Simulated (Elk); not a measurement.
**Au: equation of state with LDA**

**The experiment to reproduce.**

“Exploring toroidal anvil profiles for larger sample volumes above 4 Mbar”, 2024, pmc:11102561 quotes, for a bulk crystal of Au: bulk modulus 167 GPa.

Crystal: Au.

```
Au
1.0
     0.00000    2.03500    2.03500
     2.03500    0.00000    2.03500
     2.03500    2.03500    0.00000
Au
1
Direct
  0.00000 0.00000 0.00000
```

| Quantity | Value |
| --- | --- |
| Program | Elk 11.2.3 (patched build) |
| Task | equation of state |
| Functional | LDA |
| Potentials or basis | APW+lo converged |
| rgkmax | 10 |
| k mesh | 11 × 11 × 11 |
| Occupations | fermi-dirac, width 0.05 eV |
| Spin | no spin polarisation |

* Equilibrium volume: 16.58 Å³/atom
* Bulk modulus: 194 GPa
* Pressure derivative of the bulk modulus: 5.4

Energy against volume, from the lowest point:
```
volume (Å³/atom)  energy (meV/atom)
          15.843              21.49
          16.181               5.87
          16.518               0.00
          16.855               2.53
          17.192              12.59
          17.529              29.12
          17.866              51.42
```

All runs of the series together: 93 s on 4 threads of Arm Neoverse V1, on a shared host.

A measured bulk modulus of Au is 167 GPa (quoted in “Exploring toroidal anvil profiles for larger sample volumes above 4 Mbar”, 2024, pmc:11102561); the calculated 194 GPa misses it by +16.0 %. The fit is for a static lattice scaled at fixed shape and fixed fractional positions.

The run has no spin-orbit coupling, so splittings on Au are missing. LDA usually gives volumes a few per cent too small.
